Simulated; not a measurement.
Here is a calculation.

The input input.yaml:

```yaml
crystal:
  lattice:
    - [3.639, 0.0, 0.0]
    - [-1.8195, 3.1514664444, 0.0]
    - [0.0, 0.0, 5.868]
  atoms:
    - { symbol: Sn, position: [0.0, 0.0, 0.0] }
    - { symbol: S, position: [0.6666666667, 0.3333333333, 0.75] }
    - { symbol: S, position: [0.3333333333, 0.6666666667, 0.25] }
hamiltonian:
  xc: pbe
  pseudopotentials: { kind: paw }
kpoints:
  mp_grid: { grid: [8, 8, 5] }
scf:
  occupations: { method: gaussian, width: 0.018 }
output:
  forces: true
  stress: true
  eigenvalues: true
```

Potentials or basis: built-in PAW.

The run is started by

```console
$ dft run input.yaml --threads 2 --pin off --max-ram 5632MiB --backend cpu --events-out ev --progress --plain --runs-dir out
```

(1) Predict the pressure.

(2) Estimate the largest force.

(3) What does it give for the band gap on the k mesh?

## Answers

(1) 4.3 GPa.

(2) 0.248 eV/Å.

(3) 1.46 eV, indirect (least direct gap 1.95 eV).

Caveat: odd divisions of the mesh miss points on the zone boundary, where band edges often lie, so the gap on the mesh can be too wide; spin-orbit coupling is left out, which moves the levels of the heavy elements; this functional lacks dispersion, which binds the layers, so the pressure and a relaxed spacing across them are unreliable.

Timing: the PBE single point behind this (3 atoms in its input) took 6.7 s (wall time) on 2 threads of Intel Xeon at 2.5 GHz (Skylake/Cascade Lake), with a peak memory of 0.37 GiB. The host was shared with other jobs. The program was a development build.
